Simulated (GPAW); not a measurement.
The system is CsH.

```
CELL_PARAMETERS angstrom
0.00000 3.18800 3.18800
3.18800 0.00000 3.18800
3.18800 3.18800 0.00000
ATOMIC_POSITIONS crystal
Cs 0.00000 0.00000 0.00000
H 0.50000 0.50000 0.50000
```

- Program: GPAW 26.7.0
- Task: relaxation of cell and atoms
- Functional: PBEsol
- Dispersion: D3(BJ)
- Potentials or basis: PAW data sets generated in the run's folder for this functional
- Cutoff: 600 eV
- Basis: pw
- k mesh: 7 × 7 × 7
- Occupations: fermi-dirac, width 0.05 eV
- Spin: no spin polarisation

At the start: pressure -1.2 GPa; volume 32.40 Å³/atom.

**Question.** How do energy, volume and symmetry change on relaxing?

**Answer.** Over 4 steps the energy falls by 14.7 meV/atom and the volume is 28.59 Å³/atom (-11.8 %); space group Fm-3m (No. 225, to 0.05 Å).

Step by step:
| step | energy change (eV) | largest force (eV/Å) | pressure (GPa) | volume (Å³) |
| --- | --- | --- | --- | --- |
| 1 | 0.0000 | 0.0000 | -1.15 | 64.80 |
| 2 | -0.0022 | 0.0000 | -1.12 | 64.48 |
| 3 | -0.0287 | 0.0000 | 0.19 | 56.18 |
| 4 | -0.0294 | 0.0000 | -0.02 | 57.18 |

Final structure:
```yaml
crystal:
  lattice:
    - [0.00000, 3.05773, 3.05773]
    - [3.05773, 0.00000, 3.05773]
    - [3.05773, 3.05773, 0.00000]
  atoms:
    - { symbol: Cs, position: [0.00000, 0.00000, 0.00000] }
    - { symbol: H, position: [0.50000, 0.50000, 0.50000] }
```

Caveat: the real-space grid changes only in steps as the cell moves.

The PBEsol+D3(BJ) cell relaxation behind this (2 atoms in its input) took 45 s of wall time on one thread of Arm Neoverse V1. The host was shared, so the time is rough.
